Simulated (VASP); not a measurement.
# ZrO (Fm-3m) in VASP: reference runs

Aim: a first look at ZrO with PBE, on the cell as given and on a disturbed one, then over a range of volumes.

Program: VASP 6.6.1. These are calculated values, not measurements. Logs are shortened: lines on timing, memory, paths and dates and some standing lists are left out, and cuts for length are marked.

### 1 The structure

Symmetry: Fm-3m, No. 225, cubic system. Conventional cell: a = 4.620 Å, b = 4.620 Å, c = 4.620 Å, α = 90.00°, β = 90.00°, γ = 90.00°. Zr (site symmetry m-3m) is surrounded by 6 O at 2.31 Å. O (site symmetry m-3m) is surrounded by 6 Zr at 2.31 Å.

### 2 Single point, PBE

File INCAR:

```
  ALGO = Normal
  EDIFF = 1E-7
  ENCUT = 520
  GGA = PE
  ISIF = 2
  ISMEAR = -1
  LASPH = T
  LCHARG = F
  LREAL = F
  LWAVE = F
  NBANDS = 16
  NELM = 100
  PREC = Accurate
  SIGMA = 0.05
```

File KPOINTS:

```
k-points
0
Gamma
  10 10 10
```

File POSCAR:

```
ZrO
1.0
    0.0000000000      2.3100000000      2.3100000000
    2.3100000000      0.0000000000      2.3100000000
    2.3100000000      2.3100000000      0.0000000000
Zr O
1 1
Direct
    0.0000000000      0.0000000000      0.0000000000
    0.5000000000      0.5000000000      0.5000000000
```

Potentials or basis: VASP PAW PBE potentials, release 64 (Zr_sv, O).

The run is started by

```
$ cat potpaw_PBE.64/Zr_sv/POTCAR potpaw_PBE.64/O/POTCAR > POTCAR
$ mpirun -np 1 vasp_std > vasp.out
```

OUTCAR:

```text
EDIFF = 1E-7
   ENCUT = 520
   GGA = PE
   ISIF = 2
   ISMEAR = -1
   LASPH = T
   LREAL = F
   NELM = 100
   PREC = Accurate

 ion  position               nearest neighbor table
   1  0.000  0.000  0.000-   2 2.31   2 2.31   2 2.31   2 2.31   2 2.31   2 2.31
   2  0.500  0.500  0.500-   1 2.31   1 2.31   1 2.31   1 2.31   1 2.31   1 2.31

  LATTYP: Found a face centered cubic cell.
 ALAT       =     4.6200000000

  Lattice vectors:

 A1 = (   0.0000000000,   2.3100000000,   2.3100000000)
 A2 = (   2.3100000000,   0.0000000000,   2.3100000000)
 A3 = (   2.3100000000,   2.3100000000,   0.0000000000)

Analysis of symmetry for initial positions (statically):
=====================================================================
 Subroutine PRICEL returns:
 Original cell was already a primitive cell.

 Routine SETGRP: Setting up the symmetry group for a
 face centered cubic supercell.

 Subroutine GETGRP returns: Found 48 space group operations
 (whereof 48 operations were pure point group operations)
 out of a pool of 48 trial point group operations.

The static configuration has the point symmetry O_h .

Analysis of symmetry for dynamics (positions and initial velocities):
=====================================================================
 Subroutine PRICEL returns:
 Original cell was already a primitive cell.

 Routine SETGRP: Setting up the symmetry group for a
 face centered cubic supercell.

 Subroutine GETGRP returns: Found 48 space group operations
 (whereof 48 operations were pure point group operations)
 out of a pool of 48 trial point group operations.

The dynamic configuration has the point symmetry O_h .

 Subroutine INISYM returns: Found 48 space group operations
 (whereof 48 operations are pure point group operations),
 and found     1 'primitive' translations

----------------------------------------------------------------------------------------

                                     Primitive cell

  volume of cell :      24.6528

  direct lattice vectors                    reciprocal lattice vectors
     0.000000000  2.310000000  2.310000000    -0.216450216  0.216450216  0.216450216
     2.310000000  0.000000000  2.310000000     0.216450216 -0.216450216  0.216450216
     2.310000000  2.310000000  0.000000000     0.216450216  0.216450216 -0.216450216

  length of vectors
     3.266833329  3.266833329  3.266833329     0.374902772  0.374902772  0.374902772

  position of ions in fractional coordinates (direct lattice)
[... 101 lines left out ...]
   EDIFF  = 0.1E-06   stopping-criterion for ELM
   LREAL  =      F    real-space projection
   EDIFFG = 0.1E-05   stopping-criterion for IOM
   NSW    =      0    number of steps for IOM
   IBRION =     -1    ionic relax: 0-MD 1-quasi-New 2-CG
   NFREE  =      0    steps in history (QN), initial steepest desc. (CG)
   ISIF   =      2    stress and relaxation
   ISYM   =      2    0-nonsym 1-usesym 2-fastsym
   POTIM  = 0.5000    time-step for ionic-motion
   TEBEG  =    0.0;   TEEND  =   0.0 temperature during run
   PSTRESS=    0.0 pullay stress
   NELECT =      18.0000    total number of electrons
   NUPDOWN=      -1.0000    fix difference up-down
   EMIN   =  10.00;   EMAX   =-10.00  energy-range for DOS
   EFERMI =   0.00;   METHOD = LEGACY
   ISMEAR =    -1;   SIGMA  =   0.05  broadening in eV -4-tet -1-fermi 0-gaus
   EFERMI_NEDOS =   21; number of points for ismear=-14 and -15
   IALGO  =     38    algorithm
   IMIX   =      4    mixing-type and parameters
     AMIX     =   0.40;   BMIX     =  1.00
     AMIX_MAG =   1.60;   BMIX_MAG =  1.00
  volume/ion in A,a.u.               =      12.33        83.18
  Fermi-wavevector in a.u.,A,eV,Ry     =   1.474157  2.785752 29.567342  2.173138
  Thomas-Fermi vector in A             =   2.588962
   LORBIT       =      0    0 simple, 1 ext, 2 COOP (PROOUT), +10 PAW based schemes
   GGA     = PE    functional components
   LHFCALC =     F    Hartree Fock is set to
   AEXX    =    0.0000 exact exchange contribution
   IVDW    =     0    specifies the selected vdW correction
   LEPSILON=     F    determine dielectric tensor
   LRPA    =     F    only Hartree local field effects (RPA)
 non-spin polarized calculation
  energy-cutoff  :      520.00
  volume of cell :       24.65
 maximum number of plane-waves:       678
   NGX = 13   NGY = 13   NGZ = 13

 number of electron      18.0000000 magnetization

 Free energy of the ion-electron system (eV)
  ---------------------------------------------------
  ext. energy  EPLUGINS =         0.00000000
  ---------------------------------------------------
  free energy    TOTEN  =       -18.04121098 eV

  energy without entropy =      -18.03482996  energy(sigma->0) =      -18.03802047

 E-fermi :  12.3214     XC(G=0): -12.3387

 val. band max:       12.2751269943   @ k =  -0.2000   0.1000   0.0000
 cond. band min:      12.3228237409   @ k =  -0.1000   0.1000   0.0000
 fundamental gap:      0.0476967466
 Fermi energy:        12.3213717896

 k-point     1 :       0.0000    0.0000    0.0000
  band No.  band energies     occupation
      1     -37.8746      2.00000
      2     -15.5357      2.00000
      3     -15.5357      2.00000
      4     -15.5357      2.00000
      5      -9.3290      2.00000
      6       6.4275      2.00000
[... 737 lines left out ...]
      3     -15.9186      2.00000
      4     -15.6654      2.00000
      5      -8.4037      2.00000
      6       3.9318      2.00000
[... 8 lines left out ...]
     15      22.7849      0.00000
     16      24.0467      0.00000

 [... further k-points ...]

------------------------ aborting loop because EDIFF is reached ----------------------------------------

  FORCE on cell =-STRESS in cart. coord.  units (eV):
  Direction    XX          YY          ZZ          XY          YZ          ZX
  --------------------------------------------------------------------------------------
  -------------------------------------------------------------------------------------
  Total       -0.4174636     -0.4174636     -0.4174636      0.0000000     -0.0000000      0.0000000
  in kB      -27.1308381    -27.1308381    -27.1308381      0.0000000     -0.0000000      0.0000000
  external PRESSURE =     -27.1308381 kB  Pullay stress =       0.0000000 kB

 VOLUME and BASIS-vectors are now :
 -----------------------------------------------------------------------------
  energy-cutoff  :      520.00
  volume of cell :       24.65
      direct lattice vectors                 reciprocal lattice vectors
     0.000000000  2.310000000  2.310000000    -0.216450216  0.216450216  0.216450216
     2.310000000  0.000000000  2.310000000     0.216450216 -0.216450216  0.216450216
     2.310000000  2.310000000  0.000000000     0.216450216  0.216450216 -0.216450216

 POSITION                                       TOTAL-FORCE (eV/Angst)
 -----------------------------------------------------------------------------------
      0.00000      0.00000      0.00000         0.000000      0.000000      0.000000
      2.31000      2.31000      2.31000        -0.000000     -0.000000     -0.000000
 -----------------------------------------------------------------------------------
    total drift:                                0.000000     -0.000000     -0.000000

  FREE ENERGIE OF THE ION-ELECTRON SYSTEM (eV)
  ---------------------------------------------------
  free  energy   TOTEN  =       -18.0412109835 eV

  energy  without entropy=      -18.0348299562  energy(sigma->0) =      -18.03802047
```

stdout:

```text
POSCAR found type information on POSCAR ZrO
 POSCAR found :  2 types and       2 ions
 scaLAPACK will be used
 LDA part: xc-table for (Slater+PW92), standard interpolation
 POSCAR, INCAR and KPOINTS ok, starting setup
 FFT: planning ... GRIDC
 FFT: planning ... GRID_SOFT
 FFT: planning ... GRID
 WAVECAR not read
 entering main loop
```

Wall time 13 s (1 thread of Intel Xeon Platinum 8488C (Sapphire Rapids), shared host); peak memory 0.14 GiB.

What came out:

| Property | Result |
| --- | --- |
| Free energy | -18.0412 eV |
| Pressure | -2.7 GPa |
| Band gap on the k mesh | none (metal or under the smearing width) |

Levels at points of the mesh, in eV from the Fermi level:
| k point | band 6 | band 7 | band 8 | band 9 | band 10 | band 11 | band 12 | band 13 |
| --- | --- | --- | --- | --- | --- | --- | --- | --- |
| (0.00, 0.00, 0.00) | -5.89 | -5.89 | -5.89 | -0.99 | -0.99 | -0.99 | -0.79 | 1.02 |
| (0.50, 0.00, 0.00) | -9.24 | -7.81 | -7.81 | 0.75 | 2.03 | 2.03 | 3.35 | 5.42 |
| (0.50, 0.50, 0.00) | -6.98 | -6.17 | -6.17 | -4.01 | 2.11 | 2.76 | 3.75 | 3.75 |

### 3 Single point, PBE (atoms moved at random, drawn with an rms of 0.05 Å)

File INCAR:

```
SYSTEM = ZrO
ALGO = Normal
EDIFF = 1E-7
ENCUT = 520
GGA = PE
ISIF = 2
ISMEAR = -1
LASPH = .TRUE.
LCHARG = .FALSE.
LREAL = .FALSE.
LWAVE = .FALSE.
NBANDS = 16
NELM = 80
PREC = Accurate
SIGMA = 0.05
```

File KPOINTS:

```
k-points
0
G
  10 10 10
  0 0 0
```

File POSCAR:

```
ZrO
1.0
    0.0000000000      2.3100000000      2.3100000000
    2.3100000000      0.0000000000      2.3100000000
    2.3100000000      2.3100000000      0.0000000000
Zr O
1 1
Direct
    0.0061620000     -0.0175860000      0.0194900000
    0.4835070000      0.5154660000      0.5024840000
```

Potentials or basis: VASP PAW PBE potentials, release 64 (Zr_sv, O).

The run is started by

```
$ cat potpaw_PBE.64/Zr_sv/POTCAR potpaw_PBE.64/O/POTCAR > POTCAR
$ mpirun -np 1 vasp_std > vasp.out
```

OUTCAR:

```text
SYSTEM = ZrO
   EDIFF = 1E-7
   ENCUT = 520
   GGA = PE
   ISIF = 2
   ISMEAR = -1
   LASPH = .TRUE.
   LREAL = .FALSE.
   NELM = 80
   PREC = Accurate

 ion  position               nearest neighbor table
   1  0.006  0.982  0.019-   2 2.22   2 2.27   2 2.29   2 2.34   2 2.35   2 2.40
   2  0.484  0.515  0.502-   1 2.22   1 2.27   1 2.29   1 2.34   1 2.35   1 2.40

  LATTYP: Found a face centered cubic cell.
 ALAT       =     4.6200000000

  Lattice vectors:

[... 974 lines left out ...]

  FORCE on cell =-STRESS in cart. coord.  units (eV):
  Direction    XX          YY          ZZ          XY          YZ          ZX
  --------------------------------------------------------------------------------------
  -------------------------------------------------------------------------------------
  Total       -0.3277761     -0.0718559     -0.3574909      0.0414551      0.0270741     -0.0102839
  in kB      -21.3020754     -4.6698957    -23.2332301      2.6941550      1.7595402     -0.6683478
  external PRESSURE =     -16.4017337 kB  Pullay stress =       0.0000000 kB

 VOLUME and BASIS-vectors are now :
 -----------------------------------------------------------------------------
  energy-cutoff  :      520.00
  volume of cell :       24.65
      direct lattice vectors                 reciprocal lattice vectors
     0.000000000  2.310000000  2.310000000    -0.216450216  0.216450216  0.216450216
     2.310000000  0.000000000  2.310000000     0.216450216 -0.216450216  0.216450216
     2.310000000  2.310000000  0.000000000     0.216450216  0.216450216 -0.216450216

 POSITION                                       TOTAL-FORCE (eV/Angst)
 -----------------------------------------------------------------------------------
      2.31440      0.05926      2.28361         0.234039     -0.614221      0.150646
      2.35146      2.27764      2.30763        -0.234039      0.614221     -0.150646
 -----------------------------------------------------------------------------------
    total drift:                               -0.000042      0.000119     -0.000070

  FREE ENERGIE OF THE ION-ELECTRON SYSTEM (eV)
  ---------------------------------------------------
  free  energy   TOTEN  =       -18.0077466075 eV

  energy  without entropy=      -18.0010195157  energy(sigma->0) =      -18.00438306
```

stdout:

```text
POSCAR found type information on POSCAR ZrO
 POSCAR found :  2 types and       2 ions
 scaLAPACK will be used
 LDA part: xc-table for (Slater+PW92), standard interpolation
 POSCAR, INCAR and KPOINTS ok, starting setup
 FFT: planning ... GRIDC
 FFT: planning ... GRID_SOFT
 FFT: planning ... GRID
 WAVECAR not read
 entering main loop
```

Run time: 97 s. Hardware: 1 thread of Intel Xeon Platinum 8488C (Sapphire Rapids), shared host; peak memory 0.29 GiB.

What came out:

```
Free energy            : -18.0077 eV
Pressure               : -1.6 GPa
Largest force          : 0.674 eV/Å
Band gap on the k mesh : none (metal or under the smearing width)
```

Forces in eV/Å, atoms in the order of the input:
```
Zr   0.234 -0.614  0.151
O   -0.234  0.614 -0.151
```

Stress tensor (GPa, compression positive):
```
-2.13  0.27 -0.07
 0.27 -0.47  0.18
-0.07  0.18 -2.32
```

### 4 Equation of state, PBE, 11.59 Å³/atom (volume scaled by 0.94)

File INCAR:

```
SYSTEM = ZrO
ALGO = Normal ; EDIFF = 1E-7
ENCUT = 520 ; GGA = PE
ISIF = 2 ; ISMEAR = -1
LASPH = .TRUE. ; LCHARG = .FALSE.
LREAL = .FALSE. ; LWAVE = .FALSE.
NBANDS = 16 ; NELM = 80
PREC = Accurate ; SIGMA = 0.05
```

KPOINTS is that of step 3.

File POSCAR:

```
ZrO
1.0
    0.0000000000      2.2628439111      2.2628439111
    2.2628439111      0.0000000000      2.2628439111
    2.2628439111      2.2628439111      0.0000000000
Zr O
1 1
Direct
    0.0000000000      0.0000000000      0.0000000000
    0.5000000000      0.5000000000      0.5000000000
```

The run is started by

```
$ cat potpaw_PBE.64/Zr_sv/POTCAR potpaw_PBE.64/O/POTCAR > POTCAR
$ mpirun -np 1 vasp_std > vasp.out
```

Run time: 13 s. Hardware: 1 thread of Intel Xeon Platinum 8488C (Sapphire Rapids), shared host; peak memory 0.14 GiB.

The run converged. Its results:

```yaml
Free_energy: -18.0064 eV
Pressure: 10.2 GPa
Band_gap_on_the_k_mesh: none (metal or under the smearing width)
```

### 5 Equation of state, PBE, 11.83 Å³/atom (volume scaled by 0.96)

File INCAR:

```
SYSTEM = ZrO
PREC = Accurate
ENCUT = 520
EDIFF = 1E-7
ISMEAR = -1
SIGMA = 0.05
LREAL = .False.
LASPH = .True.
NELM = 100
ALGO = Normal
ISIF = 2
LWAVE = .False.
LCHARG = .False.
GGA = PE
NBANDS = 16
```

File KPOINTS:

```
regular mesh
0
Gamma
  10 10 10
  0 0 0
```

File POSCAR:

```
ZrO
1.0
    0.0000000000      2.2787799567      2.2787799567
    2.2787799567      0.0000000000      2.2787799567
    2.2787799567      2.2787799567      0.0000000000
Zr O
1 1
Direct
    0.0000000000      0.0000000000      0.0000000000
    0.5000000000      0.5000000000      0.5000000000
```

The run is started by

```
$ cat potpaw_PBE.64/Zr_sv/POTCAR potpaw_PBE.64/O/POTCAR > POTCAR
$ mpirun -np 1 vasp_std > vasp.out
```

Wall time 12 s (1 thread of Intel Xeon Platinum 8488C (Sapphire Rapids), shared host); peak memory 0.14 GiB.

Results (log left out):

```yaml
Free_energy: -18.0313 eV
Pressure: 5.6 GPa
Band_gap_on_the_k_mesh: none (metal or under the smearing width)
```

### 6 Equation of state, PBE, 12.08 Å³/atom (volume scaled by 0.98)

File INCAR:

```
PREC = Accurate ; ENCUT = 520
EDIFF = 1E-7 ; ISMEAR = -1
SIGMA = 0.05 ; LREAL = F
LASPH = T ; NELM = 100
ALGO = Normal ; ISIF = 2
LWAVE = F ; LCHARG = F
GGA = PE ; NBANDS = 16
```

File KPOINTS:

```
regular mesh
0
Gamma
  10 10 10
```

File POSCAR:

```
ZrO
1.0
    0.0000000000      2.2944961772      2.2944961772
    2.2944961772      0.0000000000      2.2944961772
    2.2944961772      2.2944961772      0.0000000000
Zr O
1 1
Direct
    0.0000000000      0.0000000000      0.0000000000
    0.5000000000      0.5000000000      0.5000000000
```

Potentials or basis: VASP PAW PBE potentials, release 64 (Zr_sv, O).

The run is started by

```
$ cat potpaw_PBE.64/Zr_sv/POTCAR potpaw_PBE.64/O/POTCAR > POTCAR
$ mpirun -np 1 vasp_std > vasp.out
```

Wall time 14 s (1 thread of Intel Xeon Platinum 8488C (Sapphire Rapids), shared host); peak memory 0.14 GiB.

It converged, with:

| Item | Value |
| --- | --- |
| Free energy | -18.0427 eV |
| Pressure | 1.4 GPa |
| Band gap on the k mesh | none (metal or under the smearing width) |

[end of part 1 of 2]
